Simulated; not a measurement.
Working through a charge-density difference against the sublattices of CdHg₂, space group Fmmm

Computed with the program's Python interface.

Run as a notebook:

```python
import warnings

import dft as az
import numpy as np

vectors0 = np.array([
    [0.0, 2.823533, 8.599541],
    [1.694454, 0.0, 8.599541],
    [1.694454, 2.823533, 0.0],
])
sites = [
    ("Cd", (0.0, 0.0, 0.0)),
    ("Hg", (0.335058, 0.335058, 0.664942)),
    ("Hg", (0.664942, 0.664942, 0.335058)),
]
```

```python
def crystal_on(cell):
    crystal = az.Crystal(lattice=az.Lattice.of(cell))
    for symbol, position in sites:
        crystal = crystal.atom(symbol, position)
    return crystal
```

```python
warnings.simplefilter("ignore", az.DeckWarning)
```

```python
# one cutoff and one grid for all runs, so that the fields can be subtracted
def solve(crystal):
    return (
        crystal.calculation()
        .functional("lda")
        .occupations("Marzari-Vanderbilt", width=0.05)  # the run then minimises F = E - TS
        .basis(460, grid_basis="typed")  # a bare number is in eV
        .kpoints(10, 10, 10)  # sampling of the Brillouin zone
        .density()
        .run(threads=1)
    )


whole = solve(crystal_on(vectors0))
difference = whole.density().channels[0].density_e_per_ang3.copy()
binding = whole.report["free_energy_ev"]
for element in ["Cd", "Hg"]:
    part = az.Crystal(lattice=az.Lattice.of(vectors0))
    for symbol, position in sites:
        if symbol == element:
            part = part.atom(symbol, position)
    alone = solve(part)
    difference -= alone.density().channels[0].density_e_per_ang3
    binding -= alone.report["free_energy_ev"]
    print(f"{element} sublattice: {alone.report['n_electrons']:g} electrons, {alone.report['n_iterations']} iterations")
```

    Cd sublattice: 20 electrons, 6 iterations
    Hg sublattice: 40 electrons, 7 iterations

```python
voxel = abs(np.linalg.det(vectors0)) / difference.size
print(f"energy of the crystal less its unpolarised sublattices: {binding / len(sites):.4f} eV/atom")
print(f"net charge of the difference {difference.sum() * voxel:.5f} e, charge rearranged {0.5 * np.abs(difference).sum() * voxel:.3f} e")
print(f"extremes {difference.min():.4f} and {difference.max():.4f} e/A^3")
for (symbol, position) in sites:
    index = tuple(int(round(p * n)) % n for p, n in zip(position, difference.shape))
    print(f"  change of the pseudo-density at the grid point nearest {symbol}: {difference[index]:+.4f} e/A^3")
```

    energy of the crystal less its unpolarised sublattices: -0.3214 eV/atom
    net charge of the difference -0.00000 e, charge rearranged 0.180 e
    extremes -0.0501 and 0.0172 e/A^3
      change of the pseudo-density at the grid point nearest Cd: -0.0241 e/A^3
      change of the pseudo-density at the grid point nearest Hg: -0.0415 e/A^3
      change of the pseudo-density at the grid point nearest Hg: -0.0415 e/A^3

The mesh is modest for a metal, so energies can be off by several to tens of meV an atom and pressures by half a GPa or more; differences at equal mesh fare better. Spin-orbit coupling, which matters for elements this heavy, is left out. Densities and potentials on the grid are those of the valence electrons, and inside the cores they hang on the potentials used. This cell is a computed structure, which may not be the phase found in nature. Charge moved counts every rearrangement, bonding and polarisation too, and is no transfer between atoms; the bare sublattices are artificial references. Values near the nuclei depend on the potentials. Wall time of the script: 34 s on 1 thread of Arm Neoverse V2 (shared host), peak memory 0.69 GiB.
